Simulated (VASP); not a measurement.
# Cr in VASP: further runs

The runs below take Cr through single point, relaxation of the atoms, with PBE.

Everything below comes from runs of VASP 6.6.1. Logs are shortened: lines on timing, memory, paths and dates and some standing lists are left out, and cuts for length are marked.

## 1. The slab as given

The cell holds a slab with vacuum, 7 atoms: a = 2.465 Å, b = 2.465 Å, c = 27.075 Å, α = 90.00°, β = 90.00°, γ = 109.47°.

The slab is cut from a database's or a generator's crystal, which needn't be the stable form of the element.

## 2. Single point, PBE

The input, INCAR:

```
PREC = Accurate
ENCUT = 520
EDIFF = 1E-6
ISMEAR = 1
SIGMA = 0.1
LREAL = False
LASPH = True
NELM = 80
ALGO = Normal
ISIF = 2
LWAVE = False
LCHARG = False
LDIPOL = True
IDIPOL = 3
DIPOL = 0.5 0.5 0.500
GGA = PE
LVHAR = True
LVACPOTAV = True
ICORELEVEL = 1
KPAR = 4
```

The input, KPOINTS:

```
regular mesh
0
Gamma
  16 16 1
```

The input, POSCAR:

```
Cr
1.0
    2.4648693800      0.0000000000      0.0000000000
   -0.8216231300      2.3239011400      0.0000000000
    0.0000000000      0.0000000000     27.0753445300
Cr
7
Direct
    0.5000000000      0.5000000000      0.2770047900
    0.0000000000      0.0000000000      0.3513365200
    0.5000000000      0.5000000000      0.4256682600
    0.0000000000      0.0000000000      0.5000000000
    0.5000000000      0.5000000000      0.5743317400
    0.0000000000      0.0000000000      0.6486634800
    0.5000000000      0.5000000000      0.7229952100
```

Potentials or basis: VASP PAW PBE potentials, release 64 (Cr_pv).

Run with:

```bash
$ cat potpaw_PBE.64/Cr_pv/POTCAR > POTCAR
$ mpirun -np 4 vasp_std > vasp.out
```

OUTCAR:

```text
PREC = Accurate
   ENCUT = 520
   EDIFF = 1E-6
   ISMEAR = 1
   LREAL = False
   LASPH = True
   NELM = 80
   ISIF = 2
   GGA = PE

 ion  position               nearest neighbor table
   1  0.500  0.500  0.277-   2 2.46   2 2.46   2 2.85   2 2.85
   2  0.000  0.000  0.351-   1 2.46   1 2.46   3 2.46   3 2.46   1 2.85   1 2.85   3 2.85   3 2.85

   3  0.500  0.500  0.426-   4 2.46   4 2.46   2 2.46   2 2.46   4 2.85   4 2.85   2 2.85   2 2.85

   4  0.000  0.000  0.500-   3 2.46   5 2.46   3 2.46   5 2.46   3 2.85   5 2.85   3 2.85   5 2.85

   5  0.500  0.500  0.574-   4 2.46   4 2.46   6 2.46   6 2.46   4 2.85   4 2.85   6 2.85   6 2.85

   6  0.000  0.000  0.649-   7 2.46   7 2.46   5 2.46   5 2.46   7 2.85   7 2.85   5 2.85   5 2.85

   7  0.500  0.500  0.723-   6 2.46   6 2.46   6 2.85   6 2.85

  LATTYP: Found a base centered orthorhombic cell.
 ALAT       =     2.8461860000
 B/A-ratio  =     1.4142135638
 C/A-ratio  =     9.5128514194

  Lattice vectors:

 A1 = (   2.4648693800,   0.0000000000,   0.0000000000)
 A2 = (  -0.8216231300,   2.3239011400,   0.0000000000)
 A3 = (   0.0000000000,   0.0000000000,  27.0753445300)

Analysis of symmetry for initial positions (statically):
=====================================================================
 Subroutine PRICEL returns:
 Original cell was already a primitive cell.

 Routine SETGRP: Setting up the symmetry group for a
 base centered orthorhombic supercell.

 Subroutine GETGRP returns: Found  8 space group operations
 (whereof  8 operations were pure point group operations)
 out of a pool of  8 trial point group operations.

The static configuration has the point symmetry D_2h.

Analysis of symmetry for dynamics (positions and initial velocities):
=====================================================================
 Subroutine PRICEL returns:
 Original cell was already a primitive cell.

 Routine SETGRP: Setting up the symmetry group for a
 base centered orthorhombic supercell.

 Subroutine GETGRP returns: Found  8 space group operations
 (whereof  8 operations were pure point group operations)
 out of a pool of  8 trial point group operations.

The dynamic configuration has the point symmetry D_2h.

 Subroutine INISYM returns: Found  8 space group operations
 (whereof  8 operations are pure point group operations),
 and found     1 'primitive' translations

----------------------------------------------------------------------------------------

                                     Primitive cell

  volume of cell :     155.0906

  direct lattice vectors                    reciprocal lattice vectors
     2.464869380  0.000000000  0.000000000     0.405701011  0.143436969  0.000000000
    -0.821623130  2.323901140  0.000000000     0.000000000  0.430310904  0.000000000
     0.000000000  0.000000000 27.075344530     0.000000000  0.000000000  0.036933971

  length of vectors
     2.464869380  2.464869383 27.075344530     0.430310904  0.430310904  0.036933971

  position of ions in fractional coordinates (direct lattice)
     0.500000000  0.500000000  0.277004790
     0.000000000  0.000000000  0.351336520
     0.500000000  0.500000000  0.425668260
     0.000000000  0.000000000  0.500000000
     0.500000000  0.500000000  0.574331740
     0.000000000  0.000000000  0.648663480
     0.500000000  0.500000000  0.722995210

  ion indices of the primitive-cell ions
   primitive index   ion index
                 1           1
                 2           2
                 3           3
                 4           4
                 5           5
                 6           6
                 7           7

----------------------------------------------------------------------------------------

 KPOINTS: regular mesh

Automatic generation of k-mesh.
 Grid dimensions read from file:
 generate k-points for:   16   16    1

 Generating k-lattice:

  Cartesian coordinates                     Fractional coordinates (reciprocal lattice)
     0.025356313  0.008964811  0.000000000     0.062500000  0.000000000  0.000000000
     0.000000000  0.026894431  0.000000000     0.000000000  0.062500000  0.000000000
     0.000000000  0.000000000  0.036933971     0.000000000  0.000000000  1.000000000

  Length of vectors
     0.026894432  0.026894431  0.036933971

  Shift w.r.t. Gamma in fractional coordinates (k-lattice)
     0.000000000  0.000000000  0.000000000

 Subroutine IBZKPT returns following result:
 ===========================================

 Found     73 irreducible k-points:

 Following reciprocal coordinates:
            Coordinates               Weight
  0.000000  0.000000  0.000000      1.000000
  0.062500 -0.000000  0.000000      4.000000
  0.125000 -0.000000  0.000000      4.000000
  0.187500  0.000000  0.000000      4.000000
  0.250000 -0.000000  0.000000      4.000000
  0.312500 -0.000000  0.000000      4.000000
[... 16 lines left out ...]
 -0.125000  0.062500  0.000000      4.000000
 -0.062500  0.062500  0.000000      2.000000
 [... further k-points ...]
   k-points           NKPTS =     73   k-points in BZ     NKDIM =     73   number of bands    NBANDS=     50
   number of dos      NEDOS =    301   number of ions     NIONS =      7
   total plane-waves  NPLWV =  68040
   dimension x,y,z NGX =    18 NGY =   18 NGZ =  210
   dimension x,y,z NGXF=    36 NGYF=   36 NGZF=  420
   ions per type =               7
   NGX,Y,Z   is equivalent  to a cutoff of  12.14, 12.14, 12.89 a.u.
   NGXF,Y,Z  is equivalent  to a cutoff of  24.28, 24.28, 25.79 a.u.
 SYSTEM =  unknown system
   PREC   = accura    normal or accurate (medium, high low for compatibility)
   ISTART =      0    job   : 0-new  1-cont  2-samecut
   ICHARG =      2    charge: 1-file 2-atom 10-const
   ISPIN  =      1    spin polarized calculation?
   LNONCOLLINEAR =      F non collinear calculations
   LSORBIT =      F    spin-orbit coupling
   LASPH  =      T    aspherical Exc in radial PAW
   ENCUT  =  520.0 eV  38.22 Ry    6.18 a.u.   4.58  4.58 50.34*2*pi/ulx,y,z
   NELM   =     80;   NELMIN=  2; NELMDL= -5     # of ELM steps
   EDIFF  = 0.1E-05   stopping-criterion for ELM
   LREAL  =      F    real-space projection
   EDIFFG = 0.1E-04   stopping-criterion for IOM
   NSW    =      0    number of steps for IOM
   IBRION =     -1    ionic relax: 0-MD 1-quasi-New 2-CG
   NFREE  =      0    steps in history (QN), initial steepest desc. (CG)
   ISIF   =      2    stress and relaxation
   ISYM   =      2    0-nonsym 1-usesym 2-fastsym
   POTIM  = 0.5000    time-step for ionic-motion
   TEBEG  =    0.0;   TEEND  =   0.0 temperature during run
   PSTRESS=    0.0 pullay stress
   NELECT =      84.0000    total number of electrons
   NUPDOWN=      -1.0000    fix difference up-down
   EMIN   =  10.00;   EMAX   =-10.00  energy-range for DOS
   EFERMI =   0.00;   METHOD = LEGACY
   ISMEAR =     1;   SIGMA  =   0.10  broadening in eV -4-tet -1-fermi 0-gaus
   EFERMI_NEDOS =   21; number of points for ismear=-14 and -15
   IALGO  =     38    algorithm
   IMIX   =      4    mixing-type and parameters
     AMIX     =   0.40;   BMIX     =  1.00
     AMIX_MAG =   1.60;   BMIX_MAG =  1.00
  volume/ion in A,a.u.               =      22.16       149.51
  Fermi-wavevector in a.u.,A,eV,Ry     =   1.334462  2.521767 24.229088  1.780788
  Thomas-Fermi vector in A             =   2.463241
   LORBIT       =      0    0 simple, 1 ext, 2 COOP (PROOUT), +10 PAW based schemes
   GGA     = PE    functional components
   LHFCALC =     F    Hartree Fock is set to
   AEXX    =    0.0000 exact exchange contribution
   IVDW    =     0    specifies the selected vdW correction
   LEPSILON=     F    determine dielectric tensor
   LRPA    =     F    only Hartree local field effects (RPA)
 non-spin polarized calculation
 Methfessel and Paxton  Order N= 1 SIGMA  =   0.10
  energy-cutoff  :      520.00
  volume of cell :      155.09
 maximum number of plane-waves:      4259
   NGX =  9   NGY =  9   NGZ =101

 dipolmoment           0.000000      0.000000      0.000000 electrons x Angstroem

 number of electron      83.9999985 magnetization

 dipolmoment           0.000000      0.000000     -0.000000 electrons x Angstroem

 Free energy of the ion-electron system (eV)
  ---------------------------------------------------
  ext. energy  EPLUGINS =         0.00000000
  ---------------------------------------------------
  free energy    TOTEN  =       -64.24675814 eV

  energy without entropy =      -64.24294383  energy(sigma->0) =      -64.24548670

 the core state eigenenergies are
   1-  1s  -5875.0807  2s   -662.3321  2p   -555.8215  3s    -68.0974
   2-  1s  -5875.2039  2s   -662.6182  2p   -556.0925  3s    -68.3078
   3-  1s  -5875.1555  2s   -662.5757  2p   -556.0493  3s    -68.2719
   4-  1s  -5875.1689  2s   -662.6022  2p   -556.0746  3s    -68.2844
   5-  1s  -5875.1555  2s   -662.5757  2p   -556.0493  3s    -68.2719
   6-  1s  -5875.2039  2s   -662.6182  2p   -556.0925  3s    -68.3078
   7-  1s  -5875.0807  2s   -662.3321  2p   -555.8215  3s    -68.0974

 E-fermi :   3.4966     XC(G=0):  -7.9337

 val. band max:        3.4948940200   @ k =   0.4375   0.1250   0.0000
 cond. band min:       3.5055507185   @ k =   0.5000   0.3125   0.0000
 fundamental gap:      0.0106566985
 Fermi energy:         3.4966281942

 k-point     1 :       0.0000    0.0000    0.0000
  band No.  band energies     occupation
      1     -40.1252      2.00000
      2     -40.0172      2.00000
      3     -39.8621      2.00000
      4     -39.6672      2.00000
      5     -39.5281      2.00000
      6     -39.5018      2.00000
[... 42 lines left out ...]
     49       4.3834     -0.00000
     50       4.4728     -0.00000

 k-point     2 :       0.0625   -0.0000    0.0000
  band No.  band energies     occupation
      1     -40.1148      2.00000
      2     -40.0108      2.00000
      3     -39.8625      2.00000
      4     -39.6778      2.00000
      5     -39.5365      2.00000
      6     -39.5247      2.00000
[... 1158 lines left out ...]
 k-point    24 :      -0.0625    0.0625    0.0000
  band No.  band energies     occupation
      1     -40.1150      2.00000
      2     -40.0086      2.00000
      3     -39.8561      2.00000
      4     -39.6644      2.00000
      5     -39.5413      2.00000
      6     -39.5107      2.00000
[... 42 lines left out ...]
     49       4.2383     -0.00000
     50       4.3166     -0.00000

 [... further k-points ...]

------------------------ aborting loop because EDIFF is reached ----------------------------------------

  FORCE on cell =-STRESS in cart. coord.  units (eV):
  Direction    XX          YY          ZZ          XY          YZ          ZX
  --------------------------------------------------------------------------------------
  -------------------------------------------------------------------------------------
  Total       -3.3430058     -3.1689561     -1.8122931      0.2461436      0.0000000      0.0000000
  in kB      -34.5352150    -32.7371786    -18.7220530      2.5428076      0.0000000      0.0000000
  external PRESSURE =     -28.6648155 kB  Pullay stress =       0.0000000 kB

 VOLUME and BASIS-vectors are now :
 -----------------------------------------------------------------------------
  energy-cutoff  :      520.00
  volume of cell :      155.09
      direct lattice vectors                 reciprocal lattice vectors
     2.464869380  0.000000000  0.000000000     0.405701011  0.143436969  0.000000000
    -0.821623130  2.323901140  0.000000000     0.000000000  0.430310904  0.000000000
     0.000000000  0.000000000 27.075344530     0.000000000  0.000000000  0.036933971

 POSITION                                       TOTAL-FORCE (eV/Angst)
 -----------------------------------------------------------------------------------
      0.82162      1.16195      7.50000        -0.000000      0.000000      0.453786
      0.00000      0.00000      9.51256         0.000000      0.000000     -0.459724
      0.82162      1.16195     11.52511        -0.000000      0.000000     -0.004229
      0.00000      0.00000     13.53767        -0.000000      0.000000      0.000000
      0.82162      1.16195     15.55023         0.000000      0.000000      0.004229
      0.00000      0.00000     17.56279        -0.000000      0.000000      0.459724
      0.82162      1.16195     19.57534         0.000000      0.000000     -0.453786
 -----------------------------------------------------------------------------------
    total drift:                                0.000000      0.000000     -0.000000

  FREE ENERGIE OF THE ION-ELECTRON SYSTEM (eV)
  ---------------------------------------------------
  free  energy   TOTEN  =       -64.2467581388 eV

  energy  without entropy=      -64.2429438326  energy(sigma->0) =      -64.24548670

 vacuum level on the upper side and lower side of the slab         8.387         8.387
```

It took 2.6 min on 4 MPI ranks of Intel Xeon 6975P-C (Granite Rapids), shared host; peak memory 0.5 GiB.

Results:

```
Free energy                     : -64.2468 eV
Largest force                   : 0.460 eV/Å
Band gap on the k mesh          : none (metal or under the smearing width)
Work function of the upper face : 4.89 eV
Work function of the lower face : 4.89 eV
```

Forces on the atoms (eV/Å):
```
Cr   0.000  0.000  0.454
Cr   0.000  0.000 -0.460
Cr   0.000  0.000 -0.004
Cr   0.000  0.000  0.000
Cr   0.000  0.000  0.004
Cr   0.000  0.000  0.460
Cr   0.000  0.000 -0.454
```

Core levels (eV, on the scale of the bands):
| atom | levels |
| --- | --- |
| 1 Cr | 1s -5875.1, 2s -662.3, 2p -555.8, 3s -68.1 |
| 2 Cr | 1s -5875.2, 2s -662.6, 2p -556.1, 3s -68.3 |
| 3 Cr | 1s -5875.2, 2s -662.6, 2p -556.0, 3s -68.3 |
| 4 Cr | 1s -5875.2, 2s -662.6, 2p -556.1, 3s -68.3 |
| 5 Cr | 1s -5875.2, 2s -662.6, 2p -556.0, 3s -68.3 |
| 6 Cr | 1s -5875.2, 2s -662.6, 2p -556.1, 3s -68.3 |

Caveat: the run has no spin polarisation. Spin polarisation is off, so any magnetic state and its effect on volume and gap are missing.

## 3. Relaxation of the atoms, PBE

The input, INCAR:

```
SYSTEM = Cr
PREC = Accurate
ENCUT = 520
EDIFF = 1E-6
ISMEAR = 1
SIGMA = 0.1
LREAL = .FALSE.
LASPH = .TRUE.
NELM = 80
ALGO = Normal
ISIF = 2
LWAVE = .FALSE.
LCHARG = .FALSE.
LDIPOL = .TRUE.
IDIPOL = 3
DIPOL = 0.5 0.5 0.500
GGA = PE
IBRION = 2
NSW = 80
EDIFFG = -0.02
KPAR = 4
```

The input, KPOINTS:

```
Automatic mesh
0
G
  16 16 1
  0 0 0
```

POSCAR is that of step 2.

Potentials or basis: VASP PAW PBE potentials, release 64 (Cr_pv).

Run with:

```bash
$ cat potpaw_PBE.64/Cr_pv/POTCAR > POTCAR
$ mpirun -np 4 vasp_std > vasp.out
```

Run time: 13 min. Hardware: 4 MPI ranks of Intel Xeon 6975P-C (Granite Rapids), shared host; peak memory 0.51 GiB.

The run converged. Its results:

| Property | Result |
| --- | --- |
| Free energy | -64.2860 eV |
| Energy gained by relaxing | 5.6 meV/atom |
| Ionic steps | 11 |
| Largest force after relaxing | 0.006 eV/Å |
| Band gap on the k mesh | none (metal or under the smearing width) |

Forces in eV/Å, atoms in the order of the input:
```
Cr   0.000  0.000  0.002
Cr   0.000  0.000  0.000
Cr   0.000  0.000 -0.006
Cr   0.000  0.000  0.000
Cr   0.000  0.000  0.006
Cr   0.000  0.000  0.000
Cr   0.000  0.000 -0.002
```

Step by step:
```
step  energy change (eV)  largest force (eV/Å)  pressure (GPa)
   1              0.0000                0.4597           -2.87
   2             -0.0286                0.2382           -2.42
   3             -0.0344                0.1519           -2.07
   4             -0.0371                0.0483           -1.96
   5             -0.0376                0.0332           -1.89
   6             -0.0376                0.0322           -1.88
   7             -0.0379                0.0288           -1.84
   8             -0.0386                0.0224           -1.70
   9             -0.0392                0.0235           -1.47
  10             -0.0391                0.0364           -1.37
  11             -0.0393                0.0058           -1.44
```

Final structure:
```
CELL_PARAMETERS angstrom
2.46487 0.00000 0.00000
-0.82162 2.32390 0.00000
0.00000 0.00000 27.07534
ATOMIC_POSITIONS crystal
Cr 0.50000 0.50000 0.27961
Cr 0.00000 0.00000 0.35085
Cr 0.50000 0.50000 0.42564
Cr 0.00000 0.00000 0.50000
Cr 0.50000 0.50000 0.57435
Cr 0.00000 0.00000 0.64915
Cr 0.50000 0.50000 0.72039
```

Levels at points of the mesh, in eV from the Fermi level:
```tsv
k point	band 40	band 41	band 42	band 43	band 44	band 45
(0.00, 0.00, 0.00)	-0.89	-0.82	-0.53	-0.38	0.04	0.49
(0.50, 0.00, 0.00)	0.11	0.71	0.96	0.98	1.06	1.08
(0.50, 0.50, 0.00)	0.49	0.73	0.77	0.88	0.98	1.14
```

Caveat: the run has no spin polarisation. Spin polarisation is off, so any magnetic state and its effect on volume and gap are missing.

## 4. Single point, PBE

The input, INCAR:

```
PREC = Accurate
ENCUT = 520
EDIFF = 1E-6
ISMEAR = 1
SIGMA = 0.1
LREAL = False
LASPH = True
NELM = 80
ALGO = Normal
ISIF = 2
LWAVE = False
LCHARG = False
LDIPOL = True
IDIPOL = 3
DIPOL = 0.5 0.5 0.500
GGA = PE
LVHAR = True
LVACPOTAV = True
ICORELEVEL = 1
KPAR = 4
```

The input, KPOINTS:

```
regular mesh
0
Gamma
  16 16 1
```

The input, POSCAR:

```
Cr                                      
1.0
    2.4648693800      0.0000000000      0.0000000000
   -0.8216231300      2.3239011400      0.0000000000
    0.0000000000      0.0000000000     27.0753445300
  Cr            
     7
Direct
     0.5000000000000000    0.5000000000000000    0.2796099789102738
     0.0000000000000000    0.0000000000000000    0.3508536322042768
     0.5000000000000000    0.5000000000000000    0.4256450052091388
     0.0000000000000000    0.0000000000000000    0.5000000000000000
     0.5000000000000000    0.5000000000000000    0.5743549947908612
     0.0000000000000000    0.0000000000000000    0.6491463677957232
     0.5000000000000000    0.5000000000000000    0.7203900210897263
```

Run with:

```bash
$ cat potpaw_PBE.64/Cr_pv/POTCAR > POTCAR
$ mpirun -np 4 vasp_std > vasp.out
```

Run time: 2.8 min. Hardware: 4 MPI ranks of Intel Xeon 6975P-C (Granite Rapids), shared host; peak memory 0.5 GiB.

It converged, with:

```
Free energy                     : -64.2860 eV
Largest force                   : 0.006 eV/Å
Band gap on the k mesh          : none (metal or under the smearing width)
Work function of the upper face : 4.81 eV
Work function of the lower face : 4.81 eV
```

Forces on the atoms (eV/Å):
```
Cr   0.000  0.000  0.003
Cr   0.000  0.000  0.000
Cr   0.000  0.000 -0.006
Cr   0.000  0.000  0.000
Cr   0.000  0.000  0.006
Cr   0.000  0.000  0.000
Cr   0.000  0.000 -0.003
```

Levels at points of the mesh, in eV from the Fermi level:
```csv
k point,band 39,band 40,band 41,band 42,band 43,band 44,band 45,band 46
"(0.00, 0.00, 0.00)",-0.89,-0.89,-0.83,-0.53,-0.38,0.04,0.49,0.83
"(0.50, 0.00, 0.00)",-0.30,0.11,0.71,0.96,0.98,1.06,1.08,1.10
"(0.50, 0.50, 0.00)",0.46,0.49,0.73,0.77,0.88,0.98,1.14,1.66
```

Core levels (eV, on the scale of the bands):
```tsv
atom	levels
1 Cr	1s -5875.0, 2s -662.3, 2p -555.7, 3s -68.1
2 Cr	1s -5875.1, 2s -662.6, 2p -556.0, 3s -68.3
3 Cr	1s -5875.1, 2s -662.5, 2p -556.0, 3s -68.2
4 Cr	1s -5875.1, 2s -662.6, 2p -556.0, 3s -68.3
5 Cr	1s -5875.1, 2s -662.5, 2p -556.0, 3s -68.2
6 Cr	1s -5875.1, 2s -662.6, 2p -556.0, 3s -68.3
```

Caveat: the run has no spin polarisation. Spin polarisation is off, so any magnetic state and its effect on volume and gap are missing.
